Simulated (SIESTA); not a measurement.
Fe2O3 (Hematite):

```
Fe O
1.0
     2.51900    1.45435    4.59067
    -2.51900    1.45435    4.59067
     0.00000   -2.90869    4.59067
Fe O
4 6
Direct
  0.35530 0.35530 0.35530
  0.14470 0.14470 0.14470
  0.64470 0.64470 0.64470
  0.85530 0.85530 0.85530
  0.55590 0.25000 0.94410
  0.25000 0.94410 0.55590
  0.94410 0.55590 0.25000
  0.44410 0.75000 0.05590
  0.75000 0.05590 0.44410
  0.05590 0.44410 0.75000
```

Program: SIESTA 5.4.2. Alike in all runs: task band structure; spin collinear, ferromagnetic start; cell as given; k mesh 5 × 5 × 5; smearing fermi-dirac 0.05 eV; grid cutoff 800 Ry.

Question: Order these runs on this cell by their pressure, lowest first.
A. level vdW-DF-cx; potentials or basis PseudoDojo 0.4 standard (PBE files), DZP (energy shift 0.002 Ry); energy shift 0.002 Ry
B. level PBEsol; potentials or basis PseudoDojo 0.4 standard (PBEsol files), DZP (energy shift 0.002 Ry); energy shift 0.002 Ry
C. level BLYP; potentials or basis PseudoDojo 0.4 standard (PBE files), DZP (energy shift 0.002 Ry); energy shift 0.002 Ry
D. level PBE; potentials or basis PseudoDojo 0.4 standard (PBE files), TZP (energy shift 0.01 Ry); energy shift 0.01 Ry
E. level PBE; potentials or basis PseudoDojo 0.4 standard (PBE files), TZP (energy shift 0.002 Ry); energy shift 0.002 Ry

Answer: A (-11.4 GPa), B (-8.9 GPa), D (-1.1 GPa), E (0.8 GPa), C (4.3 GPa).

Caveats: semicore shells carry a single zeta, which can move pressures by several GPa and volumes by a few percent; the basis of atomic orbitals isn't converged, which shifts pressures, moduli and gaps; only a ferromagnetic start was run, and an antiferromagnetic order may lie lower in energy; the potentials were made for another functional, which shifts forces and pressure (some runs).

Not every run made on this cell is shown here.

Wall time of the runs with 10 atoms in the input: BLYP band structure, 5.9 min; PBE band structure (2 runs), 4.8 to 10 min each; vdW-DF-cx band structure, 8.4 min; PBEsol band structure, 8.6 min. They ran on one thread of various Arm Neoverse and Intel Xeon processors. The times give a sense of scale, and aren't a controlled comparison. The hosts were shared with other jobs.
